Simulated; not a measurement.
**Bands of Te**

```yaml
crystal:
  lattice:
    - [3.82029, -2.14820, 0.00000]
    - [3.82029, 2.14820, 0.00000]
    - [-0.09429, 0.00000, 5.97609]
  atoms:
    - { symbol: Te, position: [0.69055, 0.69055, 0.66119] }
    - { symbol: Te, position: [0.30945, 0.30945, 0.33881] }
    - { symbol: Te, position: [0.00000, 0.00000, 0.00000] }
```

Atoms are numbered in the order listed.

The cell is the one relaxed in the Materials Project (mp-570459), not relaxed further here; entries there can be hypothetical.

Spin–orbit coupling is left out, though it moves levels of the heavy atoms by tenths of an eV or more.

Theory: DFT, r2SCAN, all-electron LAPW, scalar-relativistic.

Numerical set-up: a Γ-centred 10×10×6 k mesh, Fermi–Dirac smearing of 0.08 eV, basis error target 1 meV/atom, no spin polarisation.

Points in fractions of the reciprocal vectors of this cell: Γ (0, 0, 0), C (-0.329, 0.329, 0), C2 (-0.671, -0.329, 0), Y2 (-0.5, -0.5, 0), M2 (-0.5, -0.5, 0.5), D (-0.673, -0.327, 0.5), D2 (-0.327, 0.327, 0.5), A (0, 0, 0.5). The path joins them by straight lines in the order Γ–C–C2–Y2–Γ–M2–D–D2–A; legs that retrace an earlier one aren't tabulated. Energies are in eV from the Fermi level.

(1) Metal or insulator at this level of theory?

(2) Tabulate bands 33 to 39, counted from the lowest band of the run, along the path.

## Answers

(1) No gap opens: metallic or semimetallic.

(2) 
| k (1/Å) | point | band 33 | band 34 | band 35 | band 36 | band 37 | band 38 | band 39 |
| --- | --- | --- | --- | --- | --- | --- | --- | --- |
| 0.00 | Γ | -2.30 | -2.06 | -1.78 | -1.60 | 0.99 | 1.01 | 1.64 |
| 0.24 |  | -2.96 | -1.92 | -0.59 | -0.38 | 0.31 | 0.43 | 1.51 |
| 0.48 |  | -3.09 | -2.41 | -1.36 | -1.35 | 1.28 | 1.33 | 1.89 |
| 0.72 |  | -3.42 | -3.23 | -2.80 | -2.48 | 2.28 | 2.53 | 2.72 |
| 0.96 | C | -3.84 | -3.80 | -3.41 | -3.19 | 3.01 | 3.04 | 3.25 |
| 1.20 |  | -4.21 | -3.89 | -2.30 | -2.06 | 1.75 | 2.06 | 3.58 |
| 1.43 |  | -4.38 | -4.03 | -0.71 | -0.70 | 0.34 | 0.44 | 2.71 |
| 1.67 |  | -4.21 | -3.89 | -2.30 | -2.06 | 1.75 | 2.06 | 3.58 |
| 1.91 | C2 | -3.84 | -3.80 | -3.41 | -3.19 | 3.01 | 3.04 | 3.25 |
| 2.03 |  | -4.11 | -3.82 | -3.00 | -2.81 | 2.64 | 2.89 | 3.44 |
| 2.16 |  | -4.29 | -3.99 | -2.25 | -1.94 | 1.81 | 2.21 | 3.67 |
| 2.28 |  | -4.35 | -4.15 | -1.30 | -0.93 | 0.81 | 1.25 | 3.04 |
| 2.41 | Y2 | -4.27 | -4.26 | -0.45 | -0.05 | 0.02 | 0.31 | 2.76 |
| 2.61 |  | -4.13 | -3.18 | -0.56 | -0.14 | 0.17 | 0.45 | 2.97 |
| 2.82 |  | -3.77 | -1.66 | -0.84 | -0.44 | 0.50 | 0.76 | 1.74 |
| 3.02 |  | -3.20 | -1.29 | -1.25 | -0.56 | 0.45 | 0.85 | 1.28 |
| 3.23 | Γ | -2.30 | -2.06 | -1.78 | -1.60 | 0.99 | 1.01 | 1.64 |
| 3.47 |  | -3.30 | -0.98 | -0.96 | -0.63 | 0.36 | 0.51 | 1.18 |
| 3.71 |  | -3.66 | -1.14 | -0.89 | -0.17 | 0.53 | 0.60 | 0.96 |
| 3.96 |  | -3.69 | -2.22 | -2.16 | -0.08 | 0.42 | 1.78 | 2.04 |
| 4.20 | M2 | -3.35 | -3.29 | -2.77 | -0.10 | 0.33 | 2.42 | 2.58 |
| 4.32 |  | -3.88 | -2.48 | -2.17 | -0.08 | 0.35 | 2.20 | 2.37 |
| 4.45 |  | -4.58 | -1.54 | -1.43 | -0.04 | 0.40 | 1.64 | 1.80 |
| 4.58 |  | -5.14 | -0.80 | -0.68 | 0.05 | 0.41 | 0.93 | 1.11 |
| 4.70 | D | -5.48 | -0.51 | -0.27 | 0.19 | 0.28 | 0.40 | 0.87 |
| 4.94 |  | -4.75 | -1.59 | -1.51 | -0.18 | 0.35 | 1.51 | 1.92 |
| 5.17 |  | -3.65 | -2.92 | -2.80 | -0.25 | 0.31 | 2.08 | 2.81 |
| 5.41 |  | -4.75 | -1.59 | -1.51 | -0.18 | 0.35 | 1.51 | 1.92 |
| 5.64 | D2 | -5.48 | -0.51 | -0.27 | 0.19 | 0.28 | 0.40 | 0.87 |
| 5.88 |  | -4.76 | -1.51 | -1.26 | -0.35 | 0.59 | 1.41 | 1.68 |
| 6.12 |  | -3.82 | -2.52 | -2.05 | -0.75 | 0.48 | 2.19 | 2.33 |
| 6.36 |  | -2.90 | -2.25 | -2.15 | -1.07 | 0.31 | 1.45 | 1.65 |
| 6.60 | A | -2.86 | -1.35 | -0.93 | -0.36 | -0.16 | -0.03 | 0.30 |

The run behind this (3 atoms in its input) took 93 s of wall time on one thread (processor not recorded). The program was a development build.
